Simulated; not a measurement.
Set up this calculation, as the native input.

```
Task                : single point
Functional          : PBEsol
Potentials or basis : built-in PAW
Cutoff              : 420 eV (not typed: the program's choice for these potentials)
k mesh              : 7 × 10 × 10
Occupations         : fermi-dirac, width 0.05 eV
Spin                : no spin polarisation
Hubbard terms       : Ti d U = 2 eV
Hubbard projectors  : ortho-atomic (the default)
Double counting     : fll (the default)
```

Crystal: TiSi.

```
Ti Si
1.0
     3.79895    0.00000    0.00000
     0.00000    1.80670    2.13948
     0.00000   -1.80670    2.13948
Ti Si
1 1
Cartesian
  0.0000 0.0000 0.1919
  1.8995 0.0000 2.3819
```

The cell comes from a database or a generator and needn't be the stable form of this composition.

These files were run (other wordings do the same):

input.yaml

```yaml
crystal:
  lattice:
    - [3.798949, 0.0, 0.0]
    - [0.0, 1.806697, 2.139481]
    - [0.0, -1.806697, 2.139481]
  atoms:
    - { symbol: Ti, position: [0.0, 0.044836, 0.044836] }
    - { symbol: Si, position: [0.5, 0.556664, 0.556664] }
hamiltonian:
  xc: pbesol
  pseudopotentials: { kind: paw }
  hubbard: { sites: [{ species: Ti, l: d, u_eff: 2.0 }] }
kpoints:
  mp_grid: { grid: [7, 10, 10] }
scf:
  occupations: { method: fermi_dirac, width: 0.05 }
output:
  forces: true
  stress: true
  eigenvalues: true
```

Potentials or basis: built-in PAW.

Launch:

```console
$ dft run input.yaml --threads 2 --pin off --max-ram 5632MiB --backend cpu --events-out ev --progress --plain --runs-dir out
```

Results of the run:

```
Pressure               : -1.8 GPa
Largest force          : 0.048 eV/Å
Band gap on the k mesh : none (metal or under the smearing width)
```

Caveat: U without spin polarisation on a metal has little footing; the PAW data sets come from PBE, with cores solved anew for the run's functional, which leaves a small shift of forces and pressure; the U is typed as a test and isn't derived for this compound.

Wall time 4.8 s on 2 threads of Arm Neoverse V1 (shared host), peak memory 0.36 GiB.
